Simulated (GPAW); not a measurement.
PbO (Litharge):

```xyz
4
Lattice="3.8806 0.0000 0.0000 0.0000 3.8806 0.0000 0.0000 0.0000 4.8727" Properties=species:S:1:pos:R:3 pbc="T T T"
Pb    1.9403    0.0000    3.7032
Pb    0.0000    1.9403    1.1694
O     1.9403    1.9403    0.0000
O     0.0000    0.0000    0.0000
```

The cell isn't the ideal one: volume scaled by 0.92.

Base run:

| Quantity | Value |
| --- | --- |
| Program | GPAW 26.7.0 |
| Functional | PBE |
| Potentials or basis | GPAW PAW data sets (gpaw-data 1.2.1) |
| Cutoff | 600 eV |
| Basis | pw |
| k mesh | 6 × 6 × 5 |
| Occupations | fermi-dirac, width 0.05 eV |
| Spin | no spin polarisation |

Its results: band gap on the k mesh 0.96 eV, indirect (least direct gap 2.40 eV); pressure 8.4 GPa; largest force 1.114 eV/Å.

Task: The run is repeated on the same cell with these changes: functional from PBE to r2SCAN. What comes out?

Result: Band gap on the k mesh 1.26 eV, indirect (least direct gap 2.84 eV); pressure 5.5 GPa; largest force 0.802 eV/Å.

r2SCAN gives the wider gap, since meta-GGAs in the generalised Kohn-Sham scheme recover part of the derivative discontinuity.

Caveats: the cutoff is short for stress and forces, so pressures can be off by a GPa or more; spin-orbit coupling is left out, which as a rule narrows the gap of such compounds by several tenths of an eV; an odd mesh through Γ misses points on the zone boundary, where band edges often lie; the PAW data sets were made with another functional, which shifts forces and pressure a little (some runs).

Wall times with 4 atoms in the input: PBE single point, 42 s; r2SCAN single point, 1.9 min. They ran on one thread of Arm Neoverse V2. The times give a sense of scale, and aren't a controlled comparison. The hosts were shared with other jobs.
